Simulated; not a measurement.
# MnPt (P4/mmm): relaxation of cell and atoms with RPBE

Aim: the relaxation of cell and atoms of MnPt with RPBE.

Everything below comes from runs of the program. Logs are shortened: lines on timing, memory, paths and dates and some standing lists are left out, and cuts for length are marked.

### Step 1. Starting point

The structure is tetragonal, space group P4/mmm (No. 123). The conventional cell has a = 2.830 Å, b = 2.830 Å, c = 3.660 Å, α = 90.00°, β = 90.00°, γ = 90.00°. Pt (site symmetry 4/mmm) is surrounded by 8 Mn at 2.71 Å and 4 Pt at 2.83 Å. Mn (site symmetry 4/mmm) has 8 Pt at 2.71 Å and 4 Mn at 2.83 Å as nearest neighbours.

### Step 2. Relaxation of cell and atoms, RPBE, collinear spin, ferromagnetic start

File input.yaml:

```yaml
crystal:
  lattice:
    - [2.83, 0.0, 0.0]
    - [0.0, 2.83, 0.0]
    - [0.0, 0.0, 3.66]
  atoms:
    - { symbol: Pt, position: [0.5, 0.5, 0.5] }
    - { symbol: Mn, position: [0.0, 0.0, 0.0], spin: 4.0 }
kpoints:
  mp_grid: { grid: [9, 9, 7] }
scf:
  occupations: { method: fermi_dirac, width: 0.05 }
hamiltonian:
  xc: rpbe
  pseudopotentials: { kind: all_electron, lapw: { basis_error: 0.001 } }
magnetization:
  spin_polarized: true
output:
  forces: true
  stress: true
relax:
  f_tol: 0.01
  max_steps: 60
  cell: {}
```

Potentials or basis: all-electron LAPW, scalar-relativistic.

The run is started by

```sh
$ dft run input.yaml --threads 2 --pin off --max-ram 6144MiB --backend cpu --events-out ev --progress --plain --runs-dir out
```

The program printed:

```text
Warning: RAYON_NUM_THREADS=2 ignored (pool sized by the plan → 2); use --threads N
The last accepted step is kept in <dir> (removed where the run ends without a failure and the disk answers)
LAPW: plane waves up to 8.656 Å⁻¹, error target 1.0e-3 eV per atom; small_component_spin mean_spin; Mn in spheres of 1.275 Å, 15 of its electrons in bands, Dirac shells []; Pt in spheres of 1.355 Å, 42 of its electrons in bands, Dirac shells [] (how accurate: hamiltonian.pseudopotentials.lapw.basis_error, Limitations)
Engine: dft, aarch64-unknown-linux-gnu
Pseudopotentials: kind: all_electron
Pseudopotential: Pt, LAPW, valence charge 42, lapw/all_electron/scalar/gaussian/Pt, Koelling and Harmon's equation, gaussian nucleus
Pseudopotential: Mn, LAPW, valence charge 15, lapw/all_electron/scalar/gaussian/Mn, Koelling and Harmon's equation, gaussian nucleus
Functional definition: RPBE
  parameter kappa = 0.804
  parameter beta = 0.06672455060314922
  exchange = rpbe_x(kappa = kappa, mu = beta*pi^2/3)
  correlation = pbe_c(beta = beta)
Crystal: 2 atoms, lattice volume = 29.313 Å³
Basis set: ecut = 285.4723463750563 eV, 311 PW (Γ), exchange–correlation at level 2
Bands: 37, of which v1, the nominal top of the filled ones, is band 29 counted from 1 (28 counted from 0)
Symmetry: 16 space group operations
Space group: P4/mmm (ITA 123), of the structure as read, at distance tolerance 3.1e-5 Å
Magnetic group: BNS 123.339 (UNI 999), of the structure as read, at distance tolerance 3.1e-5 Å
k-points: 60 of 567
Non-local potential: Pt, projectors of the file, none
Non-local potential: Mn, projectors of the file, none
Initial density: superposition of atomic densities (chi_scale 0.1, normalization cell)
Starting moments: Σ|m| = 4 μB on 1 of 2 sites
Initial wavefunctions: plane waves of lowest kinetic energy (no species holds an atomic orbital)
Functional: x = rpbe, c = pbe(β = 0.06672455060314922)
iter 1 solved again at ethr=4.09e-3 eV; its pass at ethr=1.00e-1 eV (dr2=2.33e0 eV) is discarded
SCF iter   1: F=—  HF=-532505.589590 eV  |F-HF|=—  |Δ(HF+E_count)|=         —  Δρ=4.19e-2 (↑2.56e-2 ↓4.19e-2)  dr2=2.33e0  dr2_m=2.69e-2  M=3.715 μB ∫|m|=3.777 μB  β_m=0.30  ethr=4.09e-3  ⟨swp⟩=2.0  Hψ=28323  notcnv=0
Mixer restart at iter 1: flushing history
preconditioner: auto → Kerker (q_TF=auto, 3.048 Å⁻¹)  [metal: Δε(μ)=0.013 eV  Ē_g=10.989 eV  σ=0.050 eV  W_gap=0.06  n_scr=14 (ndim 8)  ℏωp=28.3 eV  f_vac=0.000  D(μ)=2.81/eV (n_scr^D=36)]
spin=Collinear: Kerker preconditioning applied to the charge; magnetization (m = ρ↑ − ρ↓) channel mixes plain (no charge-response kernel on spin).
iter 2 solved again at ethr=5.76e-5 eV; its pass at ethr=4.09e-3 eV (dr2=3.29e-2 eV) is discarded
SCF iter   2: F=—  HF=-532504.623421 eV  |F-HF|=—  |Δ(HF+E_count)|=   9.66e-1  Δρ=1.05e-2 (↑5.98e-3 ↓1.05e-2)  dr2=3.29e-2  dr2_m=8.54e-3  M=4.045 μB ∫|m|=4.095 μB  β_m=0.28  ethr=5.76e-5  ⟨swp⟩=2.0  Hψ=22229  notcnv=0
SCF iter   3: F=—  HF=-532504.627872 eV  |F-HF|=—  |Δ(HF+E_count)|=         —  Δρ=1.04e-2 (↑4.86e-3 ↓1.04e-2)  dr2=3.18e-2  dr2_m=9.90e-3  M=4.158 μB ∫|m|=4.222 μB  β_m=0.28  ethr=5.76e-5  ⟨swp⟩=2.0  Hψ=13085  notcnv=0
Mixer restart at iter 3: flushing history
the basis was enlarged: its passes take 2.2 MiB over the memory plan, 2 of 2 planned eigensolver slots
SCF iter   4: F=—  HF=-532504.627595 eV  |F-HF|=—  |Δ(HF+E_count)|=   2.77e-4  Δρ=8.22e-3 (↑3.82e-3 ↓8.22e-3)  dr2=1.78e-2  dr2_m=6.45e-3  M=4.178 μB ∫|m|=4.250 μB  β_m=0.61  ethr=5.58e-5  ⟨swp⟩=2.0  Hψ=12462  notcnv=0
SCF iter   5: F=—  HF=-532504.639899 eV  |F-HF|=—  |Δ(HF+E_count)|=         —  Δρ=2.15e-3 (↑1.10e-3 ↓2.15e-3)  dr2=3.76e-3  dr2_m=1.95e-4  M=4.208 μB ∫|m|=4.315 μB  β_m=0.64  ethr=3.12e-5  ⟨swp⟩=2.6  Hψ=13210  notcnv=0
Mixer restart at iter 5: flushing history
SCF iter   6: F=—  HF=-532504.638997 eV  |F-HF|=—  |Δ(HF+E_count)|=   9.02e-4  Δρ=7.56e-4 (↑7.42e-4 ↓7.56e-4)  dr2=5.18e-4  dr2_m=2.08e-5  M=4.215 μB ∫|m|=4.324 μB  β_m=0.60  ethr=6.59e-6  ⟨swp⟩=2.0  Hψ=12550  notcnv=0
SCF iter   7: F=—  HF=-532504.639037 eV  |F-HF|=—  |Δ(HF+E_count)|=   4.01e-5  Δρ=8.11e-4 (↑5.14e-4 ↓8.11e-4)  dr2=7.75e-4  dr2_m=1.06e-5  M=4.215 μB ∫|m|=4.325 μB  β_m=0.58  ethr=9.09e-7  ⟨swp⟩=2.0  Hψ=12549  notcnv=0
SCF iter   8: F=—  HF=-532504.639022 eV  |F-HF|=—  |Δ(HF+E_count)|=   1.45e-5  Δρ=5.07e-4 (↑3.67e-4 ↓5.07e-4)  dr2=2.87e-4  dr2_m=4.47e-6  M=4.214 μB ∫|m|=4.324 μB  β_m=0.60  ethr=9.09e-7  ⟨swp⟩=2.0  Hψ=12545  notcnv=0
SCF iter   9: F=—  HF=-532504.639026 eV  |F-HF|=—  |Δ(HF+E_count)|=   3.92e-6  Δρ=1.86e-4 (↑1.80e-4 ↓1.86e-4)  dr2=6.22e-5  dr2_m=1.48e-7  M=4.216 μB ∫|m|=4.327 μB  β_m=0.63  ethr=5.04e-7  ⟨swp⟩=2.0  Hψ=12549  notcnv=0
SCF iter  10: F=—  HF=-532504.639026 eV  |F-HF|=—  |Δ(HF+E_count)|=   7.95e-8  Δρ=1.01e-4 (↑1.01e-4 ↓8.13e-5)  dr2=1.81e-5  dr2_m=5.56e-8  M=4.216 μB ∫|m|=4.327 μB  β_m=0.64  ethr=1.09e-7  ⟨swp⟩=2.0  Hψ=12549  notcnv=0
[... 20 lines left out ...]
iter 8 solved again at ethr=1.05e-8 eV; its pass at ethr=1.51e-7 eV (dr2=5.98e-6 eV) is discarded
SCF iter   8: F=—  HF=-532504.712500 eV  |F-HF|=—  |Δ(HF+E_count)|=   3.24e-6  Δρ=5.05e-5 (↑5.05e-5 ↓3.75e-5)  dr2=5.98e-6  dr2_m=3.05e-8  M=4.463 μB ∫|m|=4.557 μB  β_m=0.90  ethr=1.05e-8  ⟨swp⟩=2.0  Hψ=21402  notcnv=0
SCF iter   9: F=—  HF=-532504.712498 eV  |F-HF|=—  |Δ(HF+E_count)|=   1.56e-6  Δρ=9.45e-6 (↑8.03e-6 ↓9.45e-6)  dr2=1.98e-7  dr2_m=8.87e-10  M=4.463 μB ∫|m|=4.557 μB  β_m=0.95  ethr=1.05e-8  ⟨swp⟩=2.0  Hψ=12558  notcnv=0
SCF iter  10: F=—  HF=-532504.712498 eV  |F-HF|=—  |Δ(HF+E_count)|=   1.28e-8  Δρ=3.37e-6 (↑3.09e-6 ↓3.37e-6)  dr2=2.09e-8  dr2_m=5.46e-11  M=4.463 μB ∫|m|=4.557 μB  β_m=0.98  ethr=3.47e-10  ⟨swp⟩=2.0  Hψ=12558  notcnv=0
SCF iter  11: F=-532504.712498 eV  HF=-532504.712498 eV  |F-HF|=1.05e-9  |Δ(HF+E_count)|=   3.14e-9  Δρ=8.85e-7 (↑7.95e-7 ↓8.85e-7)  dr2=1.82e-9  dr2_m=1.74e-11  M=4.463 μB ∫|m|=4.557 μB  ethr=3.66e-11  ⟨swp⟩=2.0  Hψ=12563  notcnv=0
SCF 2 converged in 11 iterations: F = -532504.712498 eV  dr2 = 1.82e-9
relax step   2: F+E_penalty+E_count = -532504.71249824 eV  Δ(F+E_penalty+E_count) = -7.347e-2 eV  max|allowed force component| = 2.638e-30 eV/Å  Δτ_max = 0.0000 Å  P = -3.792 GPa  Ω = 31.930 Å³  (11 SCF iters, accepted)
[... 37 lines left out ...]
iter 1 solved again at ethr=3.11e-8 eV; its pass at ethr=1.00e-1 eV (dr2=1.77e-5 eV) is discarded
SCF iter   1: F=—  HF=-532504.736504 eV  |F-HF|=—  |Δ(HF+E_count)|=         —  Δρ=1.23e-4 (↑8.89e-5 ↓1.23e-4)  dr2=1.63e-5  dr2_m=9.96e-7  M=4.469 μB ∫|m|=4.550 μB  β_m=0.65  ethr=3.11e-8  ⟨swp⟩=5.0  Hψ=25741  notcnv=0
preconditioner: auto → none  [metal: Δε(μ)=0.017 eV  Ē_g=10.965 eV  σ=0.050 eV  W_gap=0.08  n_scr=2 (ndim 8)  ℏωp=27.4 eV  f_vac=0.000  D(μ)=0.64/eV (n_scr^D=2)]
SCF iter   2: F=—  HF=-532504.736501 eV  |F-HF|=—  |Δ(HF+E_count)|=   3.56e-6  Δρ=5.86e-5 (↑3.71e-5 ↓5.86e-5)  dr2=3.12e-6  dr2_m=2.45e-7  M=4.469 μB ∫|m|=4.550 μB  β_m=0.42  ethr=2.86e-8  ⟨swp⟩=3.0  Hψ=13178  notcnv=0
SCF iter   3: F=—  HF=-532504.736512 eV  |F-HF|=—  |Δ(HF+E_count)|=   1.13e-5  Δρ=4.19e-5 (↑2.25e-5 ↓4.19e-5)  dr2=7.25e-7  dr2_m=2.10e-7  M=4.469 μB ∫|m|=4.550 μB  β_m=0.64  ethr=5.47e-9  ⟨swp⟩=3.0  Hψ=13467  notcnv=0
SCF iter   4: F=—  HF=-532504.736527 eV  |F-HF|=—  |Δ(HF+E_count)|=   1.46e-5  Δρ=2.68e-5 (↑8.91e-6 ↓2.68e-5)  dr2=4.70e-7  dr2_m=5.18e-8  M=4.469 μB ∫|m|=4.550 μB  β_m=0.82  ethr=1.27e-9  ⟨swp⟩=3.0  Hψ=13578  notcnv=0
iter 5 solved again at ethr=3.06e-11 eV; its pass at ethr=8.24e-10 eV (dr2=1.74e-8 eV) is discarded
SCF iter   5: F=—  HF=-532504.736533 eV  |F-HF|=—  |Δ(HF+E_count)|=   6.58e-6  Δρ=8.02e-6 (↑8.02e-6 ↓6.44e-6)  dr2=1.74e-8  dr2_m=1.12e-8  M=4.469 μB ∫|m|=4.551 μB  β_m=0.86  ethr=3.06e-11  ⟨swp⟩=2.0  Hψ=22425  notcnv=0
SCF iter   6: F=—  HF=-532504.736533 eV  |F-HF|=—  |Δ(HF+E_count)|=   7.36e-8  Δρ=4.46e-6 (↑3.83e-6 ↓4.46e-6)  dr2=1.66e-8  dr2_m=2.08e-9  M=4.469 μB ∫|m|=4.551 μB  β_m=0.66  ethr=3.06e-11  ⟨swp⟩=3.0  Hψ=13586  notcnv=0
SCF iter   7: F=—  HF=-532504.736533 eV  |F-HF|=—  |Δ(HF+E_count)|=   4.66e-9  Δρ=1.26e-6 (↑1.26e-6 ↓9.81e-7)  dr2=1.57e-9  dr2_m=1.29e-10  M=4.469 μB ∫|m|=4.551 μB  β_m=0.83  ethr=2.91e-11  ⟨swp⟩=3.0  Hψ=13549  notcnv=0
SCF iter   8: F=-532504.736533 eV  HF=-532504.736533 eV  |F-HF|=1.05e-9  |Δ(HF+E_count)|=   1.69e-8  Δρ=4.11e-7 (↑3.11e-7 ↓4.11e-7)  dr2=2.97e-10  dr2_m=7.53e-12  M=4.469 μB ∫|m|=4.551 μB  ethr=7.39e-12 (applied; sched 2.75e-12)  ⟨swp⟩=3.0  Hψ=13395  notcnv=0
SCF 5 converged in 8 iterations: F = -532504.736533 eV  dr2 = 2.97e-10
relax step   5: F+E_penalty+E_count = -532504.73653322 eV  Δ(F+E_penalty+E_count) = -1.811e-4 eV  max|allowed force component| = 6.101e-31 eV/Å  Δτ_max = 0.0000 Å  P = -0.007 GPa  Ω = 31.118 Å³  (8 SCF iters, accepted)
Basis set: ecut = 274.32084959657976 eV, 313 PW (Γ), exchange–correlation at level 2
iter 1 solved again at ethr=1.73e-11 eV; its pass at ethr=1.00e-1 eV (dr2=9.87e-9 eV) is discarded
SCF iter   1: F=—  HF=-532504.736605 eV  |F-HF|=—  |Δ(HF+E_count)|=         —  Δρ=8.48e-6 (↑8.48e-6 ↓5.11e-6)  dr2=3.59e-9  dr2_m=1.78e-9  M=4.469 μB ∫|m|=4.551 μB  β_m=0.65  ethr=1.73e-11  ⟨swp⟩=6.6  Hψ=38992  notcnv=0  reapply=111
preconditioner: auto → none  [metal: Δε(μ)=0.018 eV  Ē_g=10.968 eV  σ=0.050 eV  W_gap=0.09  n_scr=2 (ndim 8)  ℏωp=27.4 eV  f_vac=0.000  D(μ)=0.64/eV (n_scr^D=2)]
SCF iter   2: F=—  HF=-532504.736606 eV  |F-HF|=—  |Δ(HF+E_count)|=   5.28e-7  Δρ=3.03e-6 (↑3.03e-6 ↓1.84e-6)  dr2=4.39e-10  dr2_m=2.46e-10  M=4.469 μB ∫|m|=4.551 μB  β_m=0.64  ethr=7.52e-12 (applied; sched 6.30e-12)  ⟨swp⟩=3.0  Hψ=13575  notcnv=0
SCF iter   3: F=-532504.736606 eV  HF=-532504.736606 eV  |F-HF|=1.16e-10  |Δ(HF+E_count)|=   8.00e-8  Δρ=2.16e-7 (↑2.16e-7 ↓1.84e-7)  dr2=8.67e-12  dr2_m=4.31e-12  M=4.469 μB ∫|m|=4.551 μB  ethr=7.52e-12 (applied; sched 1.00e-12)  ⟨swp⟩=3.0  Hψ=13476  notcnv=0
SCF 6 converged in 3 iterations: F = -532504.736606 eV  dr2 = 8.67e-12
relax step   6: F+E_penalty+E_count = -532504.73660574 eV  Δ(F+E_penalty+E_count) = -7.251e-5 eV  max|allowed force component| = 3.451e-31 eV/Å  Δτ_max = 0.0000 Å  P = -0.008 GPa  Ω = 31.118 Å³  stress off target by 1.14e-2 GPa  SCF on the basis re-selected at this cell (its energy is not comparable with the rows above)  (3 SCF iters)
basis re-selected at this cell: Δ(F+E_penalty+E_count) = -7.251e-5 eV, ΔP = -0.000 GPa vs the last step (what re-selecting the basis moved, after the strain that the cell walked since its last selection, with what the two solves' SCF thresholds leave and, on support functions, any second-order correction that the steps lacked; it is no measure of the basis error at this ecutwfc). The dense FFT grid was sized anew with the basis: this SCF ran on 18×18×20 points, the steps before it on 16×16×24, so part of this shift can come from that change (see relax.cell in the input reference). This SCF's stress stands 1.14e-2 GPa from its target on what of the cell is left free (relax.cell.stress_tol is 5.00e-2 GPa) and its largest allowed force component is 3.45e-31 eV/Å (relax.f_tol is 1.00e-2 eV/Å): within both
SCF converged after 3 iterations
Magnetization: 4.4690 μB (30.7345 up, 26.2655 down)
Absolute magnetization: 4.5506 μB (∫|ρ↑−ρ↓|)
Spin contamination: 0.0845 ħ² per cell (⟨S²⟩ above its minimum at these occupations)
Per-site moments (μB) at R_I (Å): [(0.4094610830705534, 1.3825041445205266), (4.00219771066403, 1.3007818287006205)]
Free energy (F): -532504.736606 eV
Harris-Foulkes:  -532504.736606 eV  (|F-HF|=1.16e-10)
Internal energy: -532504.731377 eV  (E = F + TS)
E sigma→0 (E₀):  -532504.733992 eV
Entropy (-TS):   -0.005228 eV (-2.614 meV/atom)
Fermi energy:    20.980528 eV
--- Per-component energies (eV) ---
  E_band       = -3778.479898
  E_kinetic    = 600848.418298
  E_xc         = -11138.019703
  E_electrostatic = -1122215.129972  (all electrons and nuclei)
  E_smearing   = -0.005228  (= −TS)
  E_closure    = 0.000000  (closes the sum)
  E_atoms      = -532489.500530  (free atoms, spherical and without spin; not in F)
  Σ components = -532504.736606   (vs F -532504.736606, Δ=0.00e0)
  Basis errors (estimates in eV, not in F): energy 2.6e-4 per atom: plane waves 2.2e-4 (1.2e-4 summed), levels above the bands 4.2e-84, relativity 9.6e-8, radial functions 3.7e-5, core shells 1.1e-7; eigenvalues (radial functions only) 2.1e-6; not estimated: angular momenta, meshes, grids; target (lapw.basis_error) 1.0e-3; muffin-tin radii Mn 1.301 Å, Pt 1.383 Å
--- Forces (eV/Å), atoms counted from 1 ---
  atom   1  Pt    -0.00000000    -0.00000000     0.00000000
  atom   2  Mn    -0.00000000    -0.00000000     0.00000000
  max |Σ_I F_I| component: 2.07e-30 eV/Å
--- Stress (GPa, compression-positive) ---
       -0.011433       0.000000       0.000000
        0.000000      -0.011433       0.000000
        0.000000       0.000000      -0.000280
  P = ⅓ Tr σ = -0.0077 GPa (-0.077 kbar)
--- Relaxed structure (5 steps of the walk, 5 accepted, 1 SCFs on fresh bases) ---
  F+E_penalty+E_count = -532504.73660574 eV   max|allowed force component| = 3.451e-31 eV/Å   (the final SCF, on the basis selected at the relaxed cell)
  cell:  # Å, volume = 31.1180 Å³
    - [2.9868818357176634, -9.2804329867799e-34, 0.0]
    - [-9.2804329867799e-34, 2.9868818357176634, 0.0]
    - [0.0, 0.0, 3.4879938787197187]
  atoms:
    - { symbol: Pt, position: [0.5, 0.5, 0.5] }
    - { symbol: Mn, position: [1.2334798672091398e-33, -2.807230042613904e-34, 0.0] }
```

Wall time 2.4 min (2 threads of Arm Neoverse V1, shared host); peak memory 0.62 GiB.

Results:

| Quantity | Value |
| --- | --- |
| Free energy | -532504.7366 eV |
| Relaxed volume | 15.56 Å³/atom |
| Relaxed cell | a = 2.987 Å, b = 2.987 Å, c = 3.488 Å, α = 90.00°, β = 90.00°, γ = 90.00° |
| Space group after relaxing (to 0.05 Å) | P4/mmm (No. 123) |
| Energy gained by relaxing | 48.8 meV/atom |
| Ionic steps | 6 |
| Pressure after relaxing | 0.0 GPa |
| Net moment | 4.47 μB per cell |
| Absolute moment | 4.55 μB per cell |
| Site moments | Pt +0.41; Mn +4.00 μB |

The path:
```csv
step,energy change (eV),largest force (eV/Å),volume (Å³)
1,0.0000,0.0000,29.31
2,-0.0735,0.0000,31.93
3,-0.0940,0.0000,31.37
4,-0.0973,0.0000,31.08
5,-0.0975,0.0000,31.12
6,-0.0976,0.0000,31.12
```

Final structure:
```
CELL_PARAMETERS angstrom
2.98688 0.00000 0.00000
0.00000 2.98688 0.00000
0.00000 0.00000 3.48799
ATOMIC_POSITIONS crystal
Pt 0.50000 0.50000 0.50000
Mn 0.00000 0.00000 0.00000
```
